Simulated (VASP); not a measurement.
# GaCuSe2 (P4/mmm) in VASP: further runs

One crystal, GaCuSe2, is run at these levels: PBE0, PBE; tasks: single point.

Everything below comes from runs of VASP 6.6.1. Logs are shortened: lines on timing, memory, paths and dates and some standing lists are left out, and cuts for length are marked.

**1. Starting point**

Symmetry: P4/mmm, No. 123, tetragonal system. Conventional cell: a = 3.774 Å, b = 3.774 Å, c = 5.266 Å, α = 90.00°, β = 90.00°, γ = 90.00°. Se (site symmetry 4/mmm) is surrounded by 2 Ga at 2.63 Å and 4 Cu at 2.67 Å. Around Se (site symmetry 4/mmm) lie 2 Cu at 2.63 Å and 4 Ga at 2.67 Å. Ga (site symmetry 4/mmm) has 6 Se at 2.63 to 2.67 Å as nearest neighbours. Cu (site symmetry 4/mmm) is surrounded by 6 Se at 2.63 to 2.67 Å.

Measurements of this composition are mostly on another form, of space group No. 122.

**2. Single point, PBE0**

POSCAR

```
GaCuSe2
1.0
    3.7744160000      0.0000000000      0.0000000000
    0.0000000000      3.7744160000      0.0000000000
    0.0000000000      0.0000000000      5.2658910000
Se Ga Cu
2 1 1
Direct
    0.5000000000      0.5000000000      0.0000000000
    0.0000000000      0.0000000000      0.5000000000
    0.5000000000      0.5000000000      0.5000000000
    0.0000000000      0.0000000000      0.0000000000
```

INCAR.step1

```
SYSTEM = GaCuSe2
PREC = Accurate
ENCUT = 500
EDIFF = 1E-5
ISMEAR = 0
SIGMA = 0.01
LREAL = .False.
LASPH = .True.
NELM = 100
ALGO = Normal
ISIF = 2
LWAVE = .True.
LCHARG = .False.
NBANDS = 26
NKRED = 1
GGA = PE
```

INCAR.step2

```
SYSTEM = GaCuSe2
PREC = Accurate
ENCUT = 500
EDIFF = 1E-6
ISMEAR = 0
SIGMA = 0.01
LREAL = .False.
LASPH = .True.
NELM = 100
ALGO = Normal
ISIF = 2
LWAVE = .False.
LCHARG = .False.
GGA = PE
LHFCALC = .True.
AEXX = 0.25
PRECFOCK = Fast
NBANDS = 26
NKRED = 1
ISTART = 1
```

KPOINTS

```
Automatic mesh
0
Gamma
  4 4 3
  0 0 0
```

Potentials or basis: VASP PAW PBE potentials, release 64 (Se, Ga_d, Cu).

Started as:

```
$ cat potpaw_PBE.64/Se/POTCAR potpaw_PBE.64/Ga_d/POTCAR potpaw_PBE.64/Cu/POTCAR > POTCAR
$ cp INCAR.step1 INCAR
$ mpirun -np 1 vasp_std > vasp.out
$ cp INCAR.step2 INCAR
$ mpirun -np 1 vasp_std > vasp.out
```

OUTCAR:

```text
SYSTEM = GaCuSe2
   PREC = Accurate
   ENCUT = 500
   EDIFF = 1E-6
   ISMEAR = 0
   LREAL = .False.
   LASPH = .True.
   NELM = 100
   ISIF = 2
   GGA = PE
   LHFCALC = .True.
   AEXX = 0.25
   PRECFOCK = Fast
   NKRED = 1
   ISTART = 1

 Found     12 irreducible k-points:

 Following reciprocal coordinates:
            Coordinates               Weight
  0.000000  0.000000  0.000000      1.000000
  0.250000  0.000000  0.000000      4.000000
  0.500000  0.000000  0.000000      2.000000
  0.250000  0.250000  0.000000      4.000000
  0.500000  0.250000  0.000000      4.000000
  0.500000  0.500000  0.000000      1.000000
   k-points           NKPTS =     12   k-points in BZ     NKDIM =     48   number of bands    NBANDS=     26
   number of dos      NEDOS =    301   number of ions     NIONS =      4
   total plane-waves  NPLWV =  31360
   dimension x,y,z NGX =    28 NGY =   28 NGZ =   40
   dimension x,y,z NGXF=    56 NGYF=   56 NGZF=   80
   ions per type =               2   1   1
   NGX,Y,Z   is equivalent  to a cutoff of  12.33, 12.33, 12.63 a.u.
   NGXF,Y,Z  is equivalent  to a cutoff of  24.67, 24.67, 25.26 a.u.
 SYSTEM =  GaCuSe2
   PREC   = accura    normal or accurate (medium, high low for compatibility)
   ISTART =      1    job   : 0-new  1-cont  2-samecut
   ICHARG =      0    charge: 1-file 2-atom 10-const
   ISPIN  =      1    spin polarized calculation?
   LNONCOLLINEAR =      F non collinear calculations
   LSORBIT =      F    spin-orbit coupling
   LASPH  =      T    aspherical Exc in radial PAW
   ENCUT  =  500.0 eV  36.75 Ry    6.06 a.u.   6.88  6.88  9.60*2*pi/ulx,y,z
   NELM   =    100;   NELMIN=  2; NELMDL=  0     # of ELM steps
   EDIFF  = 0.1E-05   stopping-criterion for ELM
   LREAL  =      F    real-space projection
   EDIFFG = 0.1E-04   stopping-criterion for IOM
   NSW    =      0    number of steps for IOM
   IBRION =     -1    ionic relax: 0-MD 1-quasi-New 2-CG
   NFREE  =      0    steps in history (QN), initial steepest desc. (CG)
   ISIF   =      2    stress and relaxation
   ISYM   =      3    0-nonsym 1-usesym 2-fastsym
   POTIM  = 0.5000    time-step for ionic-motion
   TEBEG  =    0.0;   TEEND  =   0.0 temperature during run
   PSTRESS=    0.0 pullay stress
   NELECT =      36.0000    total number of electrons
   NUPDOWN=      -1.0000    fix difference up-down
   EMIN   =  10.00;   EMAX   =-10.00  energy-range for DOS
   EFERMI =   0.00;   METHOD = LEGACY
   ISMEAR =     0;   SIGMA  =   0.01  broadening in eV -4-tet -1-fermi 0-gaus
   EFERMI_NEDOS =   21; number of points for ismear=-14 and -15
   IALGO  =     38    algorithm
   IMIX   =      1    mixing-type and parameters
     AMIX     =   0.40;   BMIX     =  1.00
     AMIX_MAG =   1.60;   BMIX_MAG =  1.00
  volume/ion in A,a.u.               =      18.75       126.56
  Fermi-wavevector in a.u.,A,eV,Ry     =   1.281697  2.422055 22.350915  1.642746
  Thomas-Fermi vector in A             =   2.414051
   LORBIT       =      0    0 simple, 1 ext, 2 COOP (PROOUT), +10 PAW based schemes
   GGA     = PE    functional components
   LHFCALC =     T    Hartree Fock is set to
   PRECFOCK=fast      Normal, Fast or Accurate (Low or Medium for compatibility)
   ENCUT4O =  -1.0   cutoff for four orbital integrals eV
   NKREDX  =     1    reduce k-point grid by
   NKREDY  =     1    reduce k-point grid by
   NKREDZ  =     1    reduce k-point grid by
   AEXX    =    0.2500 exact exchange contribution
   HFSCREEN=    0.0000 screening length (either q_TF or 0.3 A-1)
   HFSCREENC=   0.0000 screening length for correlation (either q_TF or 0.3 A-1)
   ENCUTFOCK=  -1.0 apply spherical cutoff to Coloumb kernel
   IVDW    =     0    specifies the selected vdW correction
   LEPSILON=     F    determine dielectric tensor
   LRPA    =     F    only Hartree local field effects (RPA)
 non-spin polarized calculation
 Gauss-broadening in eV      SIGMA  =   0.01
  energy-cutoff  :      500.00
  volume of cell :       75.02
 maximum number of plane-waves:      1920
 NGX is ok and might be reduce to    28
  NGX = 16; NGY = 16; NGZ = 24

 number of electron      36.0000009 magnetization

 Free energy of the ion-electron system (eV)
  ---------------------------------------------------
  ext. energy  EPLUGINS =         0.00000000
  ---------------------------------------------------
  free energy    TOTEN  =       -18.32502009 eV

  energy without entropy =      -18.32454993  energy(sigma->0) =      -18.32478501

 E-fermi :   4.7410     XC(G=0):  -8.3926

 val. band max:        4.7410139812   @ k =   0.5000   0.0000   0.3333
 cond. band min:       5.2026585335   @ k =   0.2500   0.0000   0.0000
 fundamental gap:      0.4616445523
 Fermi energy:         4.7410139812

 k-point     1 :       0.0000    0.0000    0.0000
  band No.  band energies     occupation
      1     -13.8796      2.00000
      2     -13.7749      2.00000
      3     -13.7592      2.00000
      4     -13.7136      2.00000
      5     -13.7136      2.00000
      6     -11.7144      2.00000
[... 18 lines left out ...]
     25      14.2523      0.00000
     26      14.6788      0.00000

 k-point     2 :       0.2500    0.0000    0.0000
  band No.  band energies     occupation
      1     -13.8544      2.00000
      2     -13.7915      2.00000
      3     -13.7474      2.00000
      4     -13.7206      2.00000
      5     -13.7129      2.00000
      6     -11.2432      2.00000
[... 18 lines left out ...]
     25      14.6649      0.00000
[... 86 lines left out ...]
     25      15.1776      0.00000
     26      15.7055      0.00000

 k-point     6 :       0.5000    0.5000    0.0000
  band No.  band energies     occupation
      1     -13.9396      2.00000
      2     -13.8136      2.00000
      3     -13.7235      2.00000
      4     -13.7235      2.00000
      5     -13.7082      2.00000
      6      -9.4336      2.00000
[... 18 lines left out ...]
     25      16.0174      0.00000
     26      18.6647      0.00000

 [... further k-points ...]

------------------------ aborting loop because EDIFF is reached ----------------------------------------

  FORCE on cell =-STRESS in cart. coord.  units (eV):
  Direction    XX          YY          ZZ          XY          YZ          ZX
  --------------------------------------------------------------------------------------
  -------------------------------------------------------------------------------------
  Total       -1.4113782     -1.4113782      0.0224568      0.0000000      0.0000000     -0.0000000
  in kB      -30.1427300    -30.1427300      0.4796077      0.0000000      0.0000000     -0.0000000
  external PRESSURE =     -19.9352841 kB  Pullay stress =       0.0000000 kB

 VOLUME and BASIS-vectors are now :
 -----------------------------------------------------------------------------
  energy-cutoff  :      500.00
  volume of cell :       75.02
      direct lattice vectors                 reciprocal lattice vectors
     3.774416000  0.000000000  0.000000000     0.264941649  0.000000000  0.000000000
     0.000000000  3.774416000  0.000000000     0.000000000  0.264941649  0.000000000
     0.000000000  0.000000000  5.265891000     0.000000000  0.000000000  0.189901386

 POSITION                                       TOTAL-FORCE (eV/Angst)
 -----------------------------------------------------------------------------------
      1.88721      1.88721      0.00000         0.000000      0.000000      0.000000
      0.00000      0.00000      2.63295         0.000000      0.000000      0.000000
      1.88721      1.88721      2.63295         0.000000      0.000000      0.000000
      0.00000      0.00000      0.00000         0.000000      0.000000      0.000000
 -----------------------------------------------------------------------------------
    total drift:                                0.000004      0.000002     -0.000003

  FREE ENERGIE OF THE ION-ELECTRON SYSTEM (eV)
  ---------------------------------------------------
  free  energy   TOTEN  =       -18.3250200857 eV

  energy  without entropy=      -18.3245499278  energy(sigma->0) =      -18.32478501
```

OSZICAR.step1:

```text
N       E                     dE             d eps       ncg     rms          rms(c)
DAV:   1     0.269660353016E+03    0.26966E+03   -0.16219E+04   632   0.191E+03
DAV:   2     0.172040193195E+02   -0.25246E+03   -0.24153E+03   632   0.402E+02
DAV:   3    -0.144260407299E+02   -0.31630E+02   -0.30460E+02   794   0.130E+02
DAV:   4    -0.157940813809E+02   -0.13680E+01   -0.13482E+01   760   0.257E+01
DAV:   5    -0.158325334923E+02   -0.38452E-01   -0.38390E-01   824   0.461E+00    0.120E+01
DAV:   6    -0.183831686042E+02   -0.25506E+01   -0.38419E+01   736   0.111E+02    0.115E+01
DAV:   7    -0.146434681995E+02    0.37397E+01   -0.85518E+00   756   0.603E+01    0.446E+00
DAV:   8    -0.144406786078E+02    0.20279E+00   -0.28266E+00   880   0.367E+01    0.283E+00
DAV:   9    -0.143659116595E+02    0.74767E-01   -0.39985E-01   914   0.988E+00    0.941E-01
DAV:  10    -0.143598378992E+02    0.60738E-02   -0.41754E-02   936   0.377E+00    0.347E-01
DAV:  11    -0.143606867753E+02   -0.84888E-03   -0.18846E-02   940   0.253E+00    0.529E-01
DAV:  12    -0.143602093475E+02    0.47743E-03   -0.72677E-03   920   0.184E+00    0.243E-01
DAV:  13    -0.143594840336E+02    0.72531E-03   -0.20613E-03   920   0.806E-01    0.255E-01
DAV:  14    -0.143593769173E+02    0.10712E-03   -0.31959E-03   934   0.112E+00    0.268E-01
DAV:  15    -0.143583708231E+02    0.10061E-02   -0.83112E-04   914   0.581E-01    0.322E-02
DAV:  16    -0.143583954639E+02   -0.24641E-04   -0.10255E-04   800   0.133E-01    0.645E-02
DAV:  17    -0.143583486702E+02    0.46794E-04   -0.33813E-05   708   0.129E-01    0.149E-02
DAV:  18    -0.143583470682E+02    0.16020E-05   -0.71739E-06   354   0.304E-02
   1 F= -.14358347E+02 E0= -.14357712E+02  d E =-.126914E-02
```

Wall time 15 min (1 thread of Intel Xeon Platinum 8488C (Sapphire Rapids), shared host); peak memory 0.2 GiB.

The run converged, but some of its settings lie outside the range that counts as converged, so its numbers aren't taken as properties of the crystal.

Results:

```yaml
Free_energy: -18.3250 eV
Pressure: -2.0 GPa
Band_gap_on_the_k_mesh: none (metal or under the smearing width)
```

Caveat: the k mesh is coarse (spacing up to 0.42 Å⁻¹), so the values aren't converged, least of all with exact exchange; the PAW data sets were made with another functional, which shifts forces and pressure a little; the run has no spin polarisation.

**3. Single point, PBE**

INCAR

```
ALGO     = Fast           # electronic algorithm
EDIFF    = 1E-6           # SCF threshold, eV
ENCUT    = 500            # plane-wave cutoff, eV
GGA      = PE             # functional
ISIF     = 2              # what is computed and relaxed
ISMEAR   = 0              # smearing method
LASPH    = T              # aspherical terms in the spheres
LCHARG   = F              # write CHGCAR
LREAL    = F              # projectors in reciprocal space
LWAVE    = F              # write WAVECAR
NELM     = 100            # most SCF steps
PREC     = Accurate       # precision mode
SIGMA    = 0.02           # smearing width, eV
```

KPOINTS

```
k-points
0
Gamma
  4 4 3
```

POSCAR is that of step 2.

Potentials or basis: VASP PAW PBE potentials, release 64 (Se_GW, Ga_d_GW, Cu_GW).

Started as:

```
$ cat potpaw_PBE.64/Se_GW/POTCAR potpaw_PBE.64/Ga_d_GW/POTCAR potpaw_PBE.64/Cu_GW/POTCAR > POTCAR
$ mpirun -np 1 vasp_std > vasp.out
```

It took 20 s on 1 thread of Intel Xeon 6975P-C (Granite Rapids), shared host; peak memory 0.19 GiB.

Results (log left out):

| Property | Result |
| --- | --- |
| Free energy | -14.3761 eV |
| Pressure | 0.7 GPa |
| Band gap on the k mesh | none (metal or under the smearing width) |

Stress tensor (GPa, compression positive):
```
0.35 0.00 0.00
0.00 0.35 0.00
0.00 0.00 1.43
```

Levels at points of the mesh, in eV from the Fermi level:
| k point | band 15 | band 16 | band 17 | band 18 | band 19 | band 20 | band 21 | band 22 |
| --- | --- | --- | --- | --- | --- | --- | --- | --- |
| (0.00, 0.00, 0.00) | -2.21 | -2.05 | -1.00 | -0.79 | -0.79 | 1.40 | 4.36 | 8.16 |
| (0.50, 0.00, 0.00) | -1.81 | -1.79 | -1.38 | 0.42 | 1.93 | 2.53 | 3.88 | 5.64 |
| (0.50, 0.50, 0.00) | -2.39 | -2.39 | -2.14 | -2.00 | -1.85 | 0.54 | 4.66 | 4.66 |

Caveat: the k mesh is coarse (spacing up to 0.42 Å⁻¹), so the values aren't converged; the cutoff is under 1.25 times the usual one of these potentials, so pressure, stress and relaxed cells hold a basis-set (Pulay) error; the run has no spin polarisation. With open d or f shells a metallic result of PBE can be an artefact of self-interaction; +U or a hybrid may open a gap.
